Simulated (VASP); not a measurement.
CuO under changes of volume

One of the cells (10.229 Å³/atom); the others are scaled copies at fixed shape and fractional positions:

```
Cu O
1.0
     0.19086   -2.18667   -2.05668
    -2.03310    0.10700   -1.97281
     2.39898    2.30098   -4.41851
Cu O
2 2
Cartesian
  0.1726 0.1761 -4.1301
  -1.7600 -1.9689 -4.0564
  0.4124 0.0278 -6.3845
  0.1678 0.0173 -2.1306
```

The cell comes from a database or a generator and needn't be the stable form of this composition.

```yaml
Program: VASP 6.6.1
Functional: PBE
Potentials_or_basis: VASP PAW PBE potentials, release 64 (Cu, O)
Cutoff: 520 eV
k_mesh: 10 × 10 × 5
Occupations: fermi-dirac, width 0.05 eV
Spin: no spin polarisation
```

| volume (Å³/atom) | energy over the lowest point (meV/atom) | pressure (GPa) | largest force (eV/Å) |
| --- | --- | --- | --- |
| 9.427 | 9.51 | 7.6 | 2.089 |
| 9.628 | 2.34 | 3.5 | 1.946 |
| 9.828 | 0.00 | -0.1 | 1.814 |
| 10.229 | ? | ? | ? |
| 10.430 | 16.89 | -8.7 | 1.469 |
| 10.631 | 29.06 | -11.0 | 1.370 |

What does the run at 10.229 Å³/atom give?

Energy over the lowest point 7.72 meV/atom; pressure -6.2 GPa; largest force 1.576 eV/Å.

Worked out: A Birch-Murnaghan fit of order 3 (a polynomial in V^(-2/3)) to the other rows has its minimum at 9.83 Å³/atom with B0 = V·E''(V) = 167 GPa and B' = 4.9 at fixed shape and positions, which overstates the stiffness. It gives 7.72 meV/atom at 10.229 Å³/atom, against the run's 7.72, and -dE/dV = -6.0 GPa, against -6.2.

Energies are extrapolated to zero smearing.

Caveats: the run has no spin polarisation; forces of over 1 eV/Å show positions far from the minimum, so gaps and moduli don't describe the material at rest.

Cost: 6 timed runs behind this (PBE equation of state; inputs of 4 atoms) took 1.8 to 2 min of wall time each (median 2 min), on one MPI rank of Intel Xeon 6975P-C (Granite Rapids). Launch command: `mpirun -np 1 vasp_std > vasp.out`. The hosts were shared with other jobs, which can slow a run.
